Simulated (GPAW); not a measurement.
# Si (P6/mmm) in GPAW: a series of runs, part 2 of 2

GPAW 26.7.0. Earlier steps stand in the parts before.

## 4. Relaxation of cell and atoms, PBEsol+D3(BJ)

Contents of run.py:

```python
from ase import Atoms
from ase.calculators.mixing import SumCalculator
from ase.filters import FrechetCellFilter
from ase.io import write
from ase.optimize import BFGS
from dftd3.ase import DFTD3
from gpaw import GPAW, PW, setup_paths

setup_paths.insert(0, '.')

atoms = Atoms(['Si'],
              cell=[[2.6205428149, 0.0, 0.0],
                    [-1.3102714075, 2.2694566494, 0.0],
                    [0.0, 0.0, 2.46635439]],
              scaled_positions=[[0.0, 0.0, 0.0]],
              pbc=True)

calc = GPAW(mode=PW(600),
            xc='PBEsol',
            kpts={'size': (12, 12, 11), 'gamma': True},
            occupations={'name': 'fermi-dirac', 'width': 0.05},
            nbands=8,
            convergence={'density': 1e-05, 'forces': 0.0001},
            maxiter=150,
            txt='gpaw.txt')
atoms.calc = SumCalculator([calc, DFTD3(method='pbesol', damping='d3bj')])
opt = BFGS(FrechetCellFilter(atoms), trajectory='relax.traj', logfile='-')
done = opt.run(fmax=0.02, steps=60)
calc.write('gs.gpw')
write('result.traj', atoms)
print('Converged:', done)
print('Cell:', atoms.cell.cellpar().round(4))
print('Volume:', round(atoms.get_volume(), 4))
print(atoms.get_scaled_positions().round(5))
```

Potentials or basis: PAW data sets generated in the run's folder for this functional, pw.

Command:

```
$ gpaw-setup -f PBEsol Si
$ OMP_NUM_THREADS=1 python run.py
```

gpaw.txt:

```text
__  _  _
 | _ |_)|_||  |
 |__||  | ||/\| - 26.7.0

Input parameters:
  mode=PW(ecut=600.0),
  convergence={'density': 1e-05, 'forces': 0.0001},
  kpts=MonkhorstPack(size=(12, 12, 11), gamma=True),
  maxiter=150,
  nbands=8,
  occupations=Occupations(name='fermi-dirac', width=0.05),
  xc=XC(name='PBEsol')

Diagonalizing LCAO Hamiltonian
Converting LCAO to pw mode

       Si

Atoms  # Å, Bohr magnetons
|   | symbol |        x |        y |        z |    initial magnetic moments |
|---|--------|----------|----------|----------|-----------------------------|
| 0 |     Si | 0.000000 | 0.000000 | 0.000000 | ( 0.0000,  0.0000,  0.0000) |

Unit cell  # Å
| periodic |         x |        y |        z |  lengths |     angles |
|----------|-----------|----------|----------|----------|------------|
|      yes |  2.620543 | 0.000000 | 0.000000 | 2.620543 |  90.000000 |
|      yes | -1.310271 | 2.269457 | 0.000000 | 2.620543 |  90.000000 |
|      yes |  0.000000 | 0.000000 | 2.466354 | 2.466354 | 120.000000 |

Number of symmetries: 24
Symmetry operations  # r_c * U_cc + t_c -> r_c
|    | kind |            matrix            |
[... 417 lines left out ...]
|      yes |  0.000000 | -0.000000 |  2.466146 | 2.466146 | 120.000000 |

Number of symmetries: 24
Symmetry operations  # r_c * U_cc + t_c -> r_c
|    | kind |            matrix            |
|----|------|------------------------------|
|  0 |  σ   |  1, 1, 0,  0,-1, 0,  0, 0, 1 |
|  1 |  C2  |  1, 1, 0,  0,-1, 0,  0, 0,-1 |
|  2 |  C6  |  1, 1, 0, -1, 0, 0,  0, 0, 1 |
|  3 |  S6  |  1, 1, 0, -1, 0, 0,  0, 0,-1 |
|  4 |  E   |  1, 0, 0,  0, 1, 0,  0, 0, 1 |
|  5 |  σ   |  1, 0, 0,  0, 1, 0,  0, 0,-1 |
|  6 |  σ   |  1, 0, 0, -1,-1, 0,  0, 0, 1 |
|  7 |  C2  |  1, 0, 0, -1,-1, 0,  0, 0,-1 |
|  8 |  σ   |  0, 1, 0,  1, 0, 0,  0, 0, 1 |
[... 184 lines left out ...]
       Si

Atoms  # Å, Bohr magnetons
|   | symbol |        x |         y |         z |    initial magnetic moments |
|---|--------|----------|-----------|-----------|-----------------------------|
| 0 |     Si | 0.000000 | -0.000000 | -0.000000 | ( 0.0000,  0.0000,  0.0000) |

Unit cell  # Å
| periodic |         x |        y |         z |  lengths |     angles |
|----------|-----------|----------|-----------|----------|------------|
|      yes |  2.585891 | 0.000000 | -0.000000 | 2.585891 |  90.000000 |
|      yes | -1.292945 | 2.239447 | -0.000000 | 2.585891 |  90.000000 |
|      yes | -0.000000 | 0.000000 |  2.465915 | 2.465915 | 120.000000 |

Number of symmetries: 24
Symmetry operations  # r_c * U_cc + t_c -> r_c
|    | kind |            matrix            |
|----|------|------------------------------|
|  0 |  σ   |  1, 1, 0,  0,-1, 0,  0, 0, 1 |
|  1 |  C2  |  1, 1, 0,  0,-1, 0,  0, 0,-1 |
|  2 |  C6  |  1, 1, 0, -1, 0, 0,  0, 0, 1 |
|  3 |  S6  |  1, 1, 0, -1, 0, 0,  0, 0,-1 |
|  4 |  E   |  1, 0, 0,  0, 1, 0,  0, 0, 1 |
|  5 |  σ   |  1, 0, 0,  0, 1, 0,  0, 0,-1 |
|  6 |  σ   |  1, 0, 0, -1,-1, 0,  0, 0, 1 |
|  7 |  C2  |  1, 0, 0, -1,-1, 0,  0, 0,-1 |
|  8 |  σ   |  0, 1, 0,  1, 0, 0,  0, 0, 1 |
[... 124 lines left out ...]
SCF iterations
|iter     | |      energy | eigst |  dens |force |
|---------|-|-------------|-------|-------|------|
|iter:   1| |   -5.541156 | -4.44 |       |      |
|iter:   2| |   -5.541155 | -8.37c| -3.01 |      |
|iter:   3| |   -5.541148c| -6.81 | -3.04 |      |
|iter:   4| |   -5.541148c| -7.90c| -3.73 |      |
|iter:   5| |   -5.541148c| -7.94c| -4.52 |      |
|iter:   6| |   -5.541148c| -9.10c| -5.43c|      |
|iter:   7| |   -5.541148c|-10.05c| -5.96c|-24.91c|
[... 41 lines left out ...]
Forces  # eV/Ang
|       x |       y |       z |
|---------|---------|---------|
| 0.00000 | 0.00000 | 0.00000 |  # Si   0

# Writing to gs.gpw (mode='')
```

stdout:

```text
Step          Energy          fmax
BFGS:    0       -5.912999        0.420351
BFGS:    1       -5.917236        0.239101
BFGS:    2       -5.919149        0.020245
BFGS:    3       -5.919157        0.002784
Converged: True
Cell: [  2.5859   2.5859   2.4659  90.      90.     120.    ]
Volume: 14.28
[[0. 0. 0.]]
```

Results:

* Free energy: -5.9203 eV
* Relaxed volume: 14.28 Å³/atom
* Relaxed cell: a = 2.586 Å, b = 2.586 Å, c = 2.466 Å, α = 90.00°, β = 90.00°, γ = 120.00°
* Space group after relaxing (to 0.05 Å): P6/mmm (No. 191)
* Energy gained by relaxing: 6.2 meV/atom
* Ionic steps: 4
* Pressure after relaxing: 0.0 GPa
* Band gap on the k mesh: none (metal or under the smearing width)
* Dispersion energy per atom: -0.378 eV

Step by step:
| step | energy change (eV) | largest force (eV/Å) | pressure (GPa) | volume (Å³) |
| --- | --- | --- | --- | --- |
| 1 | 0.0000 | 0.0000 | -3.11 | 14.67 |
| 2 | -0.0042 | 0.0000 | -1.75 | 14.49 |
| 3 | -0.0061 | 0.0000 | 0.13 | 14.26 |
| 4 | -0.0062 | 0.0000 | -0.01 | 14.28 |

Final structure:
```yaml
crystal:
  lattice:
    - [2.58589, 0.00000, 0.00000]
    - [-1.29295, 2.23945, 0.00000]
    - [0.00000, 0.00000, 2.46592]
  atoms:
    - { symbol: Si, position: [0.00000, 0.00000, 0.00000] }
```

Caveat: the real-space grid changes only in steps as the cell moves; pairwise dispersion overbinds metals, which lowers pressure and volume.

## 5. The reference run

An earlier run on the cell as given: functional PBEsol; potentials or basis PAW data sets generated in the run's folder for this functional; cutoff 600 eV; basis pw; k mesh 12 × 12 × 11; occupations fermi-dirac, width 0.05 eV; no spin polarisation.

- Pressure: 1.0 GPa
- Band gap on the k mesh: none (metal or under the smearing width)

## 6. Summary

| task | level | cell | optimizer | fmax | max steps | convergence | gap on the mesh (eV) | pressure (GPa) | relaxed volume (Å³/atom) |
| --- | --- | --- | --- | --- | --- | --- | --- | --- | --- |
| relaxation of cell and atoms | PBEsol | relaxed | BFGS | 0.02 eV/Å | 60 | density=1e-05 forces=0.0001 | none | -0.1 | 14.79 |
| relaxation of cell and atoms | PBEsol+D3 | relaxed | BFGS | 0.02 eV/Å | 60 | density=1e-05 forces=0.0001 | none | 0.0 | 14.59 |
| relaxation of cell and atoms | PBEsol+D3(BJ) | relaxed | BFGS | 0.02 eV/Å | 60 | density=1e-05 forces=0.0001 | none | 0.0 | 14.28 |
| single point | PBEsol | as given | - | - | - | - | none | 1.0 | - |

Alike in all rows: potentials or basis PAW data sets generated in the run's folder for this functional, pw; no spin polarisation; k mesh 12 × 12 × 11; cutoff (eV) 600; smearing fermi-dirac 0.05 eV.

Caveats: the real-space grid changes only in steps as the cell moves (some runs); pairwise dispersion overbinds metals, which lowers pressure and volume (some runs).

Total energies depend on the potentials used, so only differences within one code and one set of settings carry meaning.
